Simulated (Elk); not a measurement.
## TlCrS₂ (R3m): Fourier components of the computed spin density

```
CELL_PARAMETERS angstrom
1.76900 1.02133 7.30667
-1.76900 1.02133 7.30667
0.00000 -2.04267 7.30667
ATOMIC_POSITIONS crystal
Cr 0.00000 0.00000 0.00000
Tl 0.16670 0.16670 0.16670
S 0.39000 0.39000 0.39000
S 0.61000 0.61000 0.61000
```

Geometry: a structure as deposited in COD; nothing is relaxed.

Settings: LDA, 10×10×10 k mesh, Fermi–Dirac smearing of 0.05 eV. Elk is version 11.2.3 with local patches, all-electron APW+lo. Site moments are integrated in spheres about the atoms. Seed fields start moments on Cr1↑.

Site moments (μB): Cr1 2.65, Tl2 0.01, S3 -0.04, S4 -0.03. Cell moment 2.92 μB.

F_M is the Fourier component of the spin density over the cell (no orbital part, no thermal factor), F_c that of the electron density; indices refer to the reciprocal vectors of the cell shown.

```json
{"h k l": "0 0 0", "equivalent reflections": "1", "sin θ/λ (1/Å)": "0.000", "size of F_M (μB/cell)": "2.923", "size of F_c (e/cell)": "137.00"}
{"h k l": "1 1 1", "equivalent reflections": "2", "sin θ/λ (1/Å)": "0.068", "size of F_M (μB/cell)": "2.669", "size of F_c (e/cell)": "41.33"}
{"h k l": "-2 -2 -2", "equivalent reflections": "2", "sin θ/λ (1/Å)": "0.137", "size of F_M (μB/cell)": "2.294", "size of F_c (e/cell)": "80.10"}
{"h k l": "0 0 -1", "equivalent reflections": "6", "sin θ/λ (1/Å)": "0.165", "size of F_M (μB/cell)": "2.084", "size of F_c (e/cell)": "71.84"}
{"h k l": "-1 -1 0", "equivalent reflections": "6", "sin θ/λ (1/Å)": "0.169", "size of F_M (μB/cell)": "2.011", "size of F_c (e/cell)": "62.88"}
{"h k l": "1 2 1", "equivalent reflections": "6", "sin θ/λ (1/Å)": "0.187", "size of F_M (μB/cell)": "1.904", "size of F_c (e/cell)": "71.46"}
{"h k l": "-1 -2 -2", "equivalent reflections": "6", "sin θ/λ (1/Å)": "0.199", "size of F_M (μB/cell)": "1.666", "size of F_c (e/cell)": "94.88"}
{"h k l": "-3 -3 -3", "equivalent reflections": "2", "sin θ/λ (1/Å)": "0.205", "size of F_M (μB/cell)": "1.747", "size of F_c (e/cell)": "72.59"}
{"h k l": "-2 -3 -2", "equivalent reflections": "6", "sin θ/λ (1/Å)": "0.228", "size of F_M (μB/cell)": "1.531", "size of F_c (e/cell)": "74.67"}
{"h k l": "3 2 3", "equivalent reflections": "6", "sin θ/λ (1/Å)": "0.245", "size of F_M (μB/cell)": "1.251", "size of F_c (e/cell)": "56.40"}
{"h k l": "4 4 4", "equivalent reflections": "2", "sin θ/λ (1/Å)": "0.274", "size of F_M (μB/cell)": "1.213", "size of F_c (e/cell)": "70.26"}
{"h k l": "-3 -3 -4", "equivalent reflections": "6", "sin θ/λ (1/Å)": "0.280", "size of F_M (μB/cell)": "1.124", "size of F_c (e/cell)": "54.10"}
{"h k l": "1 0 -1", "equivalent reflections": "6", "sin θ/λ (1/Å)": "0.283", "size of F_M (μB/cell)": "1.096", "size of F_c (e/cell)": "96.08"}
{"h k l": "-1 0 -2", "equivalent reflections": "12", "sin θ/λ (1/Å)": "0.291", "size of F_M (μB/cell)": "1.025", "size of F_c (e/cell)": "37.77"}
{"h k l": "4 4 3", "equivalent reflections": "6", "sin θ/λ (1/Å)": "0.299", "size of F_M (μB/cell)": "0.937", "size of F_c (e/cell)": "66.80"}
{"h k l": "2 1 3", "equivalent reflections": "12", "sin θ/λ (1/Å)": "0.314", "size of F_M (μB/cell)": "0.868", "size of F_c (e/cell)": "64.83"}
{"h k l": "-1 -1 1", "equivalent reflections": "6", "sin θ/λ (1/Å)": "0.327", "size of F_M (μB/cell)": "0.817", "size of F_c (e/cell)": "59.28"}
{"h k l": "0 0 2", "equivalent reflections": "6", "sin θ/λ (1/Å)": "0.330", "size of F_M (μB/cell)": "0.857", "size of F_c (e/cell)": "52.36"}
{"h k l": "4 5 4", "equivalent reflections": "6", "sin θ/λ (1/Å)": "0.338", "size of F_M (μB/cell)": "0.807", "size of F_c (e/cell)": "76.92"}
{"h k l": "2 2 0", "equivalent reflections": "6", "sin θ/λ (1/Å)": "0.339", "size of F_M (μB/cell)": "0.735", "size of F_c (e/cell)": "59.11"}
{"h k l": "5 5 5", "equivalent reflections": "2", "sin θ/λ (1/Å)": "0.342", "size of F_M (μB/cell)": "0.829", "size of F_c (e/cell)": "34.39"}
{"h k l": "-1 -1 -3", "equivalent reflections": "6", "sin θ/λ (1/Å)": "0.346", "size of F_M (μB/cell)": "0.812", "size of F_c (e/cell)": "76.77"}
{"h k l": "4 3 2", "equivalent reflections": "12", "sin θ/λ (1/Å)": "0.349", "size of F_M (μB/cell)": "0.707", "size of F_c (e/cell)": "60.58"}
{"h k l": "5 4 5", "equivalent reflections": "6", "sin θ/λ (1/Å)": "0.359", "size of F_M (μB/cell)": "0.692", "size of F_c (e/cell)": "58.16"}
{"h k l": "-3 -3 -1", "equivalent reflections": "6", "sin θ/λ (1/Å)": "0.363", "size of F_M (μB/cell)": "0.609", "size of F_c (e/cell)": "62.81"}
{"h k l": "4 2 2", "equivalent reflections": "6", "sin θ/λ (1/Å)": "0.374", "size of F_M (μB/cell)": "0.689", "size of F_c (e/cell)": "48.34"}
```

Task: One atom carries nearly all of the moment. What form factor |F_M|/|F_M(000)| does (-1 -1 0) give?

Result: 0.69 at sin θ/λ = 0.169 1/Å.

Elk makes no search for lower states. Spin–orbit coupling is left out although heavy atoms are present. The magnetic state is the one that this cell and start allow. It needn't be the compound's measured order, which may need a larger cell or be absent.

Run time: the Elk run behind this (4 atoms in its input) took 19 min of wall time on 2 threads of Arm Neoverse V2. Command: `OMP_NUM_THREADS=2 elk`. The host was shared with other jobs.
